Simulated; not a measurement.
Mo3Se4S2: what symmetry allows forces and stress to be

```
CELL_PARAMETERS angstrom
3.24738 0.00000 0.00000
-1.62369 2.81232 0.00000
0.00000 0.00000 29.49389
ATOMIC_POSITIONS crystal
Mo 0.66667 0.33333 0.11204
Mo 0.66667 0.33333 0.58025
Mo 0.00000 0.00000 0.34847
Se 0.66667 0.33333 0.40241
Se 0.00000 0.00000 0.52217
Se 0.00000 0.00000 0.63711
Se 0.66667 0.33333 0.28820
S 0.00000 0.00000 0.06453
S 0.00000 0.00000 0.16766
```

All numbers below come from DFT PBE+D3(BJ), scalar-relativistic, plane waves, PAW.

Settings: cutoff 420 eV, Γ-centred mesh 12×12×2 on the computed 9-atom cell, Gaussian smearing of 0.05 eV; no spin polarisation.

This distorted cell has space group P3m1, with 6 operations.

Problem. Without a calculation: in which directions can each atom feel a force?

Solution. A force must be left unchanged by every operation that keeps its atom in place, so it lies in the space that those operations leave fixed. Atoms that the group maps onto each other feel forces of one size.
| atom | site symmetry | operations at the site | equivalent to atom | allowed force (Cartesian) |
| --- | --- | --- | --- | --- |
| Mo1 | 3m. | 6 | 1 | along (0.00, 0.00, 1.00) |
| Mo2 | 3m. | 6 | 2 | along (0.00, 0.00, 1.00) |
| Mo3 | 3m. | 6 | 3 | along (0.00, 0.00, 1.00) |
| Se4 | 3m. | 6 | 4 | along (0.00, 0.00, 1.00) |
| Se5 | 3m. | 6 | 5 | along (0.00, 0.00, 1.00) |
| Se6 | 3m. | 6 | 6 | along (0.00, 0.00, 1.00) |
| Se7 | 3m. | 6 | 7 | along (0.00, 0.00, 1.00) |
| S8 | 3m. | 6 | 8 | along (0.00, 0.00, 1.00) |
| S9 | 3m. | 6 | 9 | along (0.00, 0.00, 1.00) |

That leaves 9 independent force components of 27, tied by 1 condition that the forces sum to zero, so 8 remain. A relaxation in this cell that keeps the symmetry moves the atoms in these directions alone.

Problem. And the stress tensor?

Solution. It must be invariant under the point group, which leaves 2 independent components: yz, xz, xy vanish; xx = yy.

Problem. Do the computed values obey this?

Solution. Yes. Forces (eV/Å):
```
Mo1  0.000  0.000  3.550
Mo2  0.000  0.000 -0.512
Mo3  0.000  0.000 -2.555
Se4  0.000  0.000  1.572
Se5  0.000  0.000  0.260
Se6  0.000  0.000  0.115
Se7  0.000  0.000  0.987
S8   0.000  0.000 -2.278
S9   0.000  0.000 -1.139
```

Stress (GPa, compression positive, xx yy zz yz xz xy): -0.10 -0.10 -0.06 0.00 0.00 0.00. The program imposes the same operations on density, forces and stress, so this confirms the analysis and is no independent test of the calculation.

Cost: 1 run of about 1.7 core-minutes, on Arm Neoverse V2 (shared hosts).